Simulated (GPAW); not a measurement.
Runs of GPAW 26.7.0 on SnO2 (Cassiterite). It takes space group P4_2/mnm (No. 136, tetragonal). The conventional cell has a = 4.738 Å, b = 4.738 Å, c = 3.187 Å, α = 90.00°, β = 90.00°, γ = 90.00°. Around Sn (site symmetry mmm) lie 6 O at 2.05 to 2.06 Å. Around O (site symmetry m2m) lie 3 Sn at 2.05 to 2.06 Å. 

```csv
task,level,potentials or basis,cell,k mesh,cutoff (eV),smearing,kernel,response ecut,maxiter,response k mesh,response bands,other keys,mesh quality,gap on the mesh (eV),pressure (GPa),relaxed volume (Å³/atom),largest force (eV/Å)
eps q,r2SCAN,"GPAW PAW data sets (gpaw-data 1.2.1), pw",as given,5 × 5 × 7,600,fermi-dirac 0.001 eV,ALDA,50 eV,150,4 × 4 × 6,86,-,not flagged,2.01,-,-,-
optical spectrum,PBE,"PAW data sets generated in the run's folder for this functional, pw",cell strained at random at fixed volume,4 × 4 × 6,550,fermi-dirac 0.001 eV,LR0.2,40 eV,150,4 × 4 × 5,122,-,coarse,1.36,-,-,-
relaxation of cell and atoms,SCAN+D3,"GPAW PAW data sets (gpaw-data 1.2.1), pw",relaxed,4 × 4 × 5,800,fermi-dirac 0.05 eV,-,-,150,-,-,-,coarse,(b),0.3,11.93,0.02
single point,TB-mBJ,"GPAW PAW data sets for LDA (gpaw-data 1.2.1), pw",as given,4 × 4 × 5,800,fermi-dirac 0.05 eV,-,-,150,-,-,-,coarse,3.16,-,-,-
eps q,PBE,"GPAW PAW data sets (gpaw-data 1.2.1), pw",as given,5 × 5 × 7,550,fermi-dirac 0.001 eV,RPA,60 eV,150,4 × 4 × 6,86,-,not flagged,1.29,-,-,-
energy-loss spectrum,PBE,"PAW data sets generated in the run's folder for this functional, pw",cell strained at random at fixed volume,4 × 4 × 6,550,fermi-dirac 0.001 eV,RPA,50 eV,150,3 × 3 × 4,146,-,coarse,1.36,-,-,-
single point,r2SCAN,"GPAW PAW data sets (gpaw-data 1.2.1), pw",as given,5 × 5 × 7,600,fermi-dirac 0.01 eV,-,-,150,-,-,-,not flagged,2.01,-2.7,-,(a)
relaxation of cell and atoms,BLYP+D4,"PAW data sets generated in the run's folder for this functional, pw",relaxed,4 × 4 × 5,800,fermi-dirac 0.05 eV,-,-,150,-,-,-,coarse,0.94,-0.1,12.31,-
dielectric tensor,PBE,"PAW data sets generated in the run's folder for this functional, pw",cell strained at random at fixed volume,4 × 4 × 6,550,fermi-dirac 0.05 eV,-,80 eV,50,5 × 5 × 7,86,"several, not listed",not flagged,1.36,-,-,-
```

Alike in all rows: no spin polarisation.

Estimate the missing entries.

(a) 0.39; (b) 1.92.

Caveats: some runs use coarse meshes; spin-orbit coupling is left out, which moves the levels of the heavy elements; the PAW data sets were made with another functional, which shifts forces and pressure a little (some runs); an odd mesh through Γ misses points on the zone boundary, where band edges often lie (some runs); the long-wavelength limit can be off by a per cent or two (some runs); the real-space grid changes only in steps as the cell moves (some runs); response on these states lacks terms of the Hamiltonian (some runs); with so narrow a direct gap the onset needs a denser k mesh (some runs).

A k mesh can miss the band edges, and the runs leave out spin-orbit coupling on Sn.

Time and hardware: 9 timed runs behind this (inputs of 6 atoms) took 3.1 to 17 min of wall time each (median 8.8 min), on one thread of Arm Neoverse V1 or Arm Neoverse V2. Of these: r2SCAN single point, 3.1 min; TB-mBJ single point, 4.1 min; BLYP+D4 cell relaxation, 5.7 min; SCAN+D3 cell relaxation, 8.8 min. Each time covers all that its run computed. The hosts were shared, so the times are rough.
